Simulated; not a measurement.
**NMR crystallography of Sr3Ti2O7: given against relaxed positions**

Start: a structure deposited in the COD, atoms as given.

Space group I4/mmm (No. 139); a = 3.8990, c = 20.4000 Å.

| site | Wyckoff | site symmetry | x | y | z |
| --- | --- | --- | --- | --- | --- |
| Sr1 | 2b | 4/mmm | 0.0000 | 0.0000 | 0.5000 |
| Sr2 | 4e | 4mm | 0.0000 | 0.0000 | 0.3150 |
| Ti | 4e | 4mm | 0.0000 | 0.0000 | 0.0950 |
| O6 | 2a | 4/mmm | 0.0000 | 0.0000 | 0.0000 |
| O7 | 4e | 4mm | 0.0000 | 0.0000 | 0.1900 |
| O9 | 8g | 2mm. | 0.0000 | 0.5000 | 0.0950 |

One atom of each set is listed; the run and its k-mesh use a cell of 12 atoms with edges of 10.57, 10.57, 10.57 Å.

The numbers come from a DFT calculation (PBE, plane waves and PAW, scalar-relativistic, 420 eV cutoff, Γ-centred 11×11×11 k-points, Fermi–Dirac smearing 0.02 eV).

The largest force at the start is 1.1 eV/Å. Relaxing the ions at fixed cell moves them by 0.085 Å at most (atom 8, O) and 0.045 Å rms. End positions:

Sr1 (0.0000, 0.0000, 0.5000)
Sr2 (0.0000, 0.0000, 0.3153)
Ti (0.0000, 0.0000, 0.0978)
O6 (0.0000, 0.0000, 0.0000)
O7 (0.0000, 0.0000, 0.1942)
O9 (0.0000, 0.5000, 0.0963)

```json
{"site": "Sr1", "moved (Å)": "0.000", "first shell before": "12 O at 2.75–2.76 Å", "first shell after": "12 O at 2.76–2.77 Å", "V_zz before (10²¹ V/m²)": "0.48", "η before": "0.00"}
{"site": "Sr2", "moved (Å)": "0.006", "first shell before": "9 O at 2.55–2.76 Å", "first shell after": "9 O at 2.47–2.76 Å", "V_zz before (10²¹ V/m²)": "-3.10", "η before": "0.00"}
{"site": "Ti", "moved (Å)": "0.058", "first shell before": "6 O at 1.94–1.95 Å", "first shell after": "6 O at 1.95–2.00 Å", "V_zz before (10²¹ V/m²)": "-1.77", "η before": "0.00"}
{"site": "O6", "moved (Å)": "0.000", "first shell before": "2 Ti at 1.94 Å, angle 180°", "first shell after": "2 Ti at 2.00 Å, angle 180°", "V_zz before (10²¹ V/m²)": "0.53", "η before": "0.00"}
{"site": "O7", "moved (Å)": "0.085", "first shell before": "1 Ti at 1.94 Å", "first shell after": "1 Ti at 1.97 Å", "V_zz before (10²¹ V/m²)": "-0.58", "η before": "0.00"}
{"site": "O9", "moved (Å)": "0.027", "first shell before": "2 Ti at 1.95 Å, angle 180°", "first shell after": "2 Ti at 1.95 Å, angle 178°", "V_zz before (10²¹ V/m²)": "1.15", "η before": "0.84"}
```

Task: How do the gradients change?

Result: 

```json
{"site": "Sr1", "V_zz after": "1.35", "η after": "0.00", "change of V_zz": "+0.87"}
{"site": "Sr2", "V_zz after": "-4.60", "η after": "0.00", "change of V_zz": "-1.50"}
{"site": "Ti", "V_zz after": "0.048", "η after": "0.00", "change of V_zz": "+1.82"}
{"site": "O6", "V_zz after": "1.55", "η after": "0.00", "change of V_zz": "+1.02"}
{"site": "O7", "V_zz after": "-0.59", "η after": "0.00", "change of V_zz": "-0.01"}
{"site": "O9", "V_zz after": "1.22", "η after": "0.51", "change of V_zz": "+0.07"}
```

The largest change of V_zz is on Ti, from -1.77 to 0.048. In per cent, |V_zz| changes by +48 on Sr, +2 to +195 on O (all sites that start above 0.5, bar those whose gradient vanishes or changes sign or whose main axis turns by over 40°). Where |V_zz| stays above 0.1, η moves most on O9, from 0.84 to 0.51. V_zz changes sign on Ti (same axis).

Without spin–orbit coupling (the program notes it for Sr) the gradients can shift by some per cent, and by up to a factor of two, as the program warns.
Before: At this cell the principal stresses reach 6 GPa in size with PBE, which can matter for small gradients.

Time and hardware: of two timed runs behind this (inputs of 12 atoms), the shorter needed 31 s of wall time and the longer 2.1 min, on 4 threads of Arm Neoverse V1. Launch command: `dft run input.yaml --threads 4 --pin off --max-ram 8192MiB --backend cpu --events-out ev --progress --plain --runs-dir out`. The hosts were shared with other jobs. The program was a development build.
